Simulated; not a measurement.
CsHgCl₃: strain energy, fitted

CsHgCl₃, Pm-3m, a = 5.269 Å. The structure is a COD entry; whether it is the stable form wasn't checked. The program: PBEsol, PAW, 420 eV, Γ-centred 8×8×8 mesh on 5 atoms, Gaussian smearing 0.10 eV; no spin polarisation. Series: uniaxial strain along c, with a, b and atoms relaxed; x is the strain in per cent. y is the free energy over the unstrained cell, V0 = 29.262 Å³/atom.

```
x (%) y (meV/atom)
 -4.5          9.07
 -3.0          3.74
 -1.5             ?
  0.0          0.00
  1.5          0.79
  3.0          3.00
  4.5          6.45
```

Question: Fit y = c2 x² + c3 x³ to the other rows, turn c2 into a modulus, and predict the missing energy.

Answer: Least squares on the rows shown. y = 0.3817 x² − 0.01433 x³. In eV per unit strain² c2 is 3.817; this is Young's modulus along the axis (E = ½ Y V0 ε²): 2 × 3.817 × 160.2 / (29.262) = 42 GPa. At x = -1.5 the fit asked for gives 0.91 meV/atom. The run gave 0.86 meV/atom, so the fit is 0.05 meV/atom too high, within twice the rms miss on the fitted rows (0.05 meV/atom).

Spin–orbit coupling is left out, which can shift energies with elements as heavy as these.

Symmetry holds off the tilts and polar distortions that many cubic perovskites undergo.

Wall time of the runs with 5 atoms in the input, where recorded: PBEsol single point, 11 s on one thread of Arm Neoverse V1; PBEsol cell relaxation (6 runs), 46 to 55 s each on one thread of Intel Xeon Platinum 8488C (Sapphire Rapids). This isn't a like-for-like benchmark. The hosts were shared, so the times are rough. The program was a development build.
